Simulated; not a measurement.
Input, command and steps of a relaxation.

```yaml
crystal:
  lattice:
    - [3.1399043691, 0.0, 0.0]
    - [0.0, 3.1399043691, 0.0]
    - [0.0, 0.0, 3.5070151735]
  atoms:
    - { symbol: Ta, position: [0.5, 0.5, 0.5] }
    - { symbol: Ru, position: [0.0, 0.0, 0.0] }
basis:
  ecutwfc: 500
kpoints:
  mp_grid: { grid: [14, 14, 12] }
hamiltonian:
  xc: r2scan
scf:
  occupations: { method: gaussian, width: 0.1 }
output:
  forces: true
  stress: true
  eigenvalues: true
relax:
  adjacent_minimum: "off"
  f_tol: 0.01
  max_steps: 30
  cell: { stress_tol: 0.1, fix: [volume] }
```

```bash
dft run input.yaml --threads 1 --pin off --max-ram 2560MiB --backend cpu --events-out ev --progress --plain --runs-dir out
```

Computed with DFT r2SCAN, scalar-relativistic, plane waves, PAW.

The volume is held at 1.1 times that of the relaxed cell.

Of 4 frames 3 are shown, positions in Å and forces in eV/Å; the SCF threshold varies from step to step. Steps run on the plane waves of an earlier cell, with a Pulay correction in the pressure. The basis is chosen afresh for the last frame, the zero of the energies, and at times for earlier ones too; energy and pressure step there, also at an unchanged geometry. The mark taken_back stands on steps that the optimiser undid.

```xyz
2
Lattice="3.1399 0.0000 0.0000 0.0000 3.1399 0.0000 0.0000 0.0000 3.5070" Properties=species:S:1:pos:R:3:forces:R:3 pbc="T T T" step=1 free_energy_over_end_meV_per_atom=0.02 pressure_GPa=-20.94
Ta    1.5700    1.5700    1.7535    0.0000    0.0000    0.0000
Ru    0.0000    0.0000    0.0000    0.0000    0.0000    0.0000
2
Lattice="3.1355 0.0000 0.0000 0.0000 3.1355 0.0000 0.0000 0.0000 3.5168" Properties=species:S:1:pos:R:3:forces:R:3 pbc="T T T" step=2 free_energy_over_end_meV_per_atom=0.05 pressure_GPa=-20.91 taken_back
Ta    1.5678    1.5678    1.7584    0.0000    0.0000    0.0000
Ru    0.0000    0.0000    0.0000    0.0000    0.0000    0.0000
2
Lattice="3.1383 0.0000 0.0000 0.0000 3.1383 0.0000 0.0000 0.0000 3.5106" Properties=species:S:1:pos:R:3:forces:R:3 pbc="T T T" step=4 free_energy_over_end_meV_per_atom=0.00 pressure_GPa=-20.93
Ta    1.5691    1.5691    1.7553    0.0000    0.0000    0.0000
Ru    0.0000    0.0000    0.0000    0.0000    0.0000    0.0000
```

Time: 82 s on 1 thread of Arm Neoverse V2, on a shared host, peak memory 0.53 GiB.

Spin–orbit coupling is left out, which can shift energies with elements as heavy as these.